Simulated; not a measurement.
Theory: DFT PBE, scalar-relativistic, plane waves, PAW. Settings: cutoff 420 eV, Γ-centred meshes spaced at most about 0.3 Å⁻¹, and about 0.25 Å⁻¹ or finer for metals (2π included), Gaussian smearing. No spin polarisation in the final relaxations.

Temperature and zero-point effects are left out. Lower structures may exist.

Problem. Order these relaxed structures of Al3BC by energy, lowest first, with the energy over the lowest of them.
1. Space group P6_3/mmc (No. 194), hexagonal, a = 3.501 Å, c = 11.563 Å. Al on a site of symmetry 3m has 1 C at 2.02 Å and 3 B at 2.20 Å; Al on a site of symmetry -6m2 has 3 C at 2.02 Å; B is surrounded by 6 Al at 2.20 Å; C is surrounded by 5 Al at 2.02 Å.
2. Space group P-6m2 (No. 187), hexagonal, a = 3.397 Å, c = 6.499 Å. Al on a site of symmetry 3m is surrounded by 1 C at 2.06 Å, 3 B at 2.29 Å and 1 Al at 2.37 Å; Al on a site of symmetry -6m2 has 3 C at 1.96 Å; around B lie 6 Al at 2.29 Å; around C lie 5 Al at 1.96–2.06 Å.
3. Space group P-62m (No. 189), hexagonal, a = 5.454 Å, c = 2.874 Å. Al has 1 C at 2.19 Å and 2 B at 2.62 Å; B is surrounded by 2 C at 1.44 Å; around C lie 2 B at 1.44 Å and 3 Al at 2.19 Å.

Solution. 1 (0 meV/atom), 2 (327 meV/atom), 3 (509 meV/atom). Forms: 1 P6_3/mmc; 2 P-6m2; 3 P-62m. Counting B or C atoms around Al (for each partner element, those within 1.25 times its shortest distance or 1.15 times the sum of covalent radii, where it is the nearest in units of that sum or under 1.3; a plus sign parts groups by distance over the sum of covalent radii; a slash parts the counts of unlike sites): cell 1 has Al 3/4; cell 2 has Al 3/4; cell 3 has Al 1+2.

The P6_3/mmc cell at 12.3 Å³/atom was relaxed from a Materials Project cell. With atoms moved at random, P-6m2 came back. Other cells relaxed within their symmetry can be saddle points. Some structure types and database cells were kept out of the candidates from the start, so a known form may be missing.

Timing: 3 of the runs behind this (PBE cell relaxation; inputs of 5 to 10 atoms) needed 20 s to 1.7 min of wall time each, on one thread of Arm Neoverse V2. Launch command: `dft run input.yaml --threads 1 --pin off --max-ram 2560MiB --backend cpu --events-out ev --progress --plain --runs-dir out`. The hosts were shared with other jobs. The program was a development build.
